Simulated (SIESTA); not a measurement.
Slab: CrTe2, a slab with vacuum.

```xyz
6
Lattice="3.8633 0.0000 0.0000 -1.9316 3.3457 0.0000 0.0000 0.0000 24.2730" Properties=species:S:1:pos:R:3 pbc="T T T"
Te    0.0000    2.2305    7.5000
Cr    0.0000    0.0000    9.0367
Te    1.9316    1.1152   10.5734
Te    0.0000    2.2305   13.6996
Cr    0.0000    0.0000   15.2363
Te    1.9316    1.1152   16.7730
```

Base run:

```yaml
Program: SIESTA 5.4.2
Functional: PBE
Potentials_or_basis: PseudoDojo 0.4 standard (PBE files)
Basis: DZP (energy shift 0.003 Ry; two zetas on semicore shells)
Grid_cutoff: 800 Ry
Energy_shift: 0.003 Ry
k_mesh: 8 × 8 × 1
Occupations: fermi-dirac, width 0.05 eV
Spin: collinear spin, ferromagnetic start
Starting_moments: "[0.0, 3.0, 0.0, 0.0, 3.0, 0.0] μB"
Hubbard_terms: Cr d U = 4 eV
```

Its results: band gap on the k mesh none (metal or under the smearing width); net moment 5.55 μB per cell; site moments Te -0.70, -0.67; Cr +4.15 μB; largest force 0.857 eV/Å.

Q: The run is repeated on the same cell with these changes: hubbard terms from Cr d U = 4 eV to Cr d U = 6 eV. What comes out?

A: Band gap on the k mesh none (metal or under the smearing width); net moment 5.73 μB per cell; site moments Te -0.81, -0.77; Cr +4.45 μB; largest force 1.125 eV/Å.

Caveats: the basis of atomic orbitals isn't converged, which shifts pressures, moduli and gaps; only a ferromagnetic start was run, and an antiferromagnetic order may lie lower in energy; the U is typed as a test and isn't derived for this compound.

Timing: of two timed runs behind this (inputs of 6 atoms), the shorter needed 6.8 min of wall time and the longer 10 min, on one thread of Arm Neoverse V2. Launch command of the longer: `siesta < CrTe2.fdf > CrTe2.out 2>&1`. The hosts were shared, so the times are rough.
